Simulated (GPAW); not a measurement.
GaN:

```
Ga N
1.0
     3.18000    0.00000    0.00000
    -1.59000    2.75396    0.00000
     0.00000    0.00000    5.16600
Ga N
2 2
Cartesian
  1.5900 0.9180 2.5830
  0.0000 1.8360 0.0000
  1.5900 0.9180 4.5203
  0.0000 1.8360 1.9373
```

```yaml
Program: GPAW 26.7.0
Task: relaxation of cell and atoms
Functional: mBEEF
Potentials_or_basis: GPAW PAW data sets (gpaw-data 1.2.1)
Cutoff: 800 eV
Basis: pw
k_mesh: 7 × 7 × 4
Occupations: fermi-dirac, width 0.05 eV
Spin: no spin polarisation
```

At the start: pressure 8.0 GPa; volume 11.31 Å³/atom.

**Question.** How do energy, volume and symmetry change on relaxing?

**Answer.** Over 5 steps the energy falls by 12.1 meV/atom and the volume is 11.73 Å³/atom (+3.7 %); space group P6_3mc (No. 186, to 0.05 Å).

The path:
| step | energy change (eV) | largest force (eV/Å) | pressure (GPa) | volume (Å³) |
| --- | --- | --- | --- | --- |
| 1 | 0.0000 | 0.2201 | 8.05 | 45.24 |
| 2 | -0.0155 | 0.1105 | 6.58 | 45.52 |
| 3 | -0.0453 | 0.1249 | 1.25 | 46.62 |
| 4 | -0.0474 | 0.0952 | 0.39 | 46.81 |
| 5 | -0.0483 | 0.0295 | -0.08 | 46.91 |

Final structure:
```xyz
4
Lattice="3.2177 0.0000 0.0000 -1.6088 2.7866 0.0000 0.0000 0.0000 5.2322" Properties=species:S:1:pos:R:3 pbc="T T T"
Ga    1.6088    0.9289    2.6100
Ga    0.0000    1.8577   -0.0067
N     1.6088    0.9289    4.5863
N     0.0000    1.8577    1.9672
```

Caveat: the data sets keep Ga 3d, Li 1s and Be 1s frozen, and some such compounds lay over 1.5 % in volume off other programs; the real-space grid changes only in steps as the cell moves; the PAW data sets were made with another functional, which shifts forces and pressure a little.

The mBEEF cell relaxation behind this (4 atoms in its input) took 11 min (wall time) on one thread of Arm Neoverse V1. The host was shared with other jobs, which can slow a run.
